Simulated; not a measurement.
# ScF3: pressure against volume

ScF3, Pm-3m, a = 4.063 Å. The structure is a COD entry; whether it is the stable form wasn't checked. The program: PBE, PAW, 420 eV, Γ-centred 6×6×6 mesh on 4 atoms, Gaussian smearing 0.02 eV; no spin polarisation. Shape and atoms are relaxed at each volume; pressure is positive in compression.

```tsv
V (Å³/atom)	P (GPa)
14.754	?
15.257	10.42
15.760	6.37
16.263	2.94
16.766	0.01
17.269	-2.47
17.772	-4.58
18.442	-6.91
```

Problem. Take V0 = 16.766 Å³/atom, count pressures from its P0 = 0.01 GPa, fit the third-order Birch–Murnaghan form to the other rows, and predict the missing pressure.

Solution. With the Eulerian strain f = ½[(V0/V)^(2/3) − 1] and y = (P − P0)/[3f(1 + 2f)^(5/2)], the form is the line y = B0 + 1.5 B0 (B0′ − 4) f. Rows (f, y): 0.03245, 91.4; 0.02106, 90.8; 0.01026, 90.5; -0.00976, 89.0; -0.01905, 88.5; -0.03077, 87.9. Means f = 0.0006983, y = 89.683; Σ(Δf)² = 0.003004, ΣΔfΔy = 0.1717; the slope is their ratio. y = 89.64 + 57.16 f GPa, so B0 = 89.6 GPa and B0′ = 4 + 2 × (57.16)/(3 × 89.64) = 4.43. At V = 14.754, f = 0.04448, y = 92.18 and P = 15.23 GPa. The run gave 15.19 GPa, so the fit is 0.04 GPa too high, a small miss on the scale of the series.

Wall time of the runs with 4 atoms in the input, where recorded: PBE fixed-volume relaxation (7 runs), 3.9 to 4.6 s each on one thread (processor not recorded); PBE cell relaxation, 10 s on one thread of Intel Xeon 6975P-C (Granite Rapids). Each time covers all that its run computed. Some hosts were shared, and the program was a development build.
